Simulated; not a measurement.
Structure: RbBH₄ (F-43m) from a database of computed structures, at its r2SCAN minimum. The symmetry is F-43m (No. 216, cubic); a = 6.933 Å in the conventional setting, 13.88 Å³ an atom. Around Rb lie 12 H at 2.93 Å and 6 B at 3.47 Å; around B lie 4 H at 1.22 Å and 6 Rb at 3.47 Å; around H lie 1 B at 1.22 Å and 3 Rb at 2.93 Å.

```
CELL_PARAMETERS angstrom
0.00000 3.46637 3.46637
3.46637 0.00000 3.46637
3.46637 3.46637 0.00000
ATOMIC_POSITIONS crystal
Rb 0.00000 0.00000 0.00000
B 0.50000 0.50000 0.50000
H 0.60197 0.60197 0.60197
H 0.19408 0.60197 0.60197
H 0.60197 0.60197 0.19408
H 0.60197 0.19408 0.60197
```

The questions ask for values computed with a PAW code on this geometry. Calculated for a static, non-magnetic cell.

Given (6×6×6 mesh): r2SCAN gives an indirect gap of 6.49 eV, from Γ to X; the least direct gap is 6.60 eV at X.

Problem. What does PBE give for the gap (6×6×6 mesh)?

Solution. With PBE the valence top lies at Γ and the conduction bottom at X, 6.09 eV higher; the smallest vertical gap, at X, is 6.19 eV. The gap differs by -0.40 eV from r2SCAN's.

Problem. What does HSE06 give for the gap (4×4×4 mesh)?

Solution. HSE06 gives an indirect gap of 7.34 eV, from Γ to X; the least direct gap is 7.45 eV at X. The gap differs by +0.85 eV from r2SCAN's.

Problem. Estimate the gap with PBE0 on 4×4×4.

Solution. PBE0 gives an indirect gap of 8.10 eV, from Γ to X; the least direct gap is 8.21 eV at X. The gap differs by +1.61 eV from r2SCAN's.

Problem. Order these levels by the gap that they give, smallest first.
A. LDA
B. r2SCAN
C. r2SCANh
D. HSE06
E. PBE0
F. PBE
G. DDH-PBE0

Solution. A (5.64 eV), F (6.09 eV), B (6.49 eV), C (7.21 eV), D (7.34 eV), E (8.10 eV), G (9.61 eV).

Problem. How strongly does the crystal screen a field with clamped ions (PBE)?

Solution. The clamped-ion dielectric constant comes out as 2.29 in all directions. Born charges, averaged over directions: Rb +1.17, B +0.19, H -0.34 e.

Problem. Relaxed again with PBEsol, is the cell stable at the zone centre, and where do its optical modes lie?

Solution. All optical modes at Γ are real, from 164 to 2329 cm⁻¹ without the longitudinal term; this says nothing of other wave vectors. With the long-range field the highest mode reaches 2354 cm⁻¹.

Problem. What do these levels agree on?

Solution. r2SCAN covers 32 % of the step from PBE to HSE06. All these functionals give a gap of the same kind, indirect.

The meshes of the hybrids are coarse, so their gaps aren't converged to the digits shown.

Timing: 13 timed runs behind this needed 0.78 to 18 s of wall time each (median 4.2 s), on 4 threads of Arm Neoverse V2. Of these: LDA single point, 0.78 s; r2SCAN single point, 1.7 s; PBE relaxation, 2.9 s; r2SCAN relaxation, 4.6 s; PBE0 single point, 13 s; r2SCANh single point, 17 s. Launch command: `dft run input.yaml --threads 4 --pin off --max-ram 5529MiB --backend cpu --events-out ev --progress --plain --runs-dir out`. The times give a sense of scale, and aren't a controlled comparison. The hosts were shared, and the program was a development build.
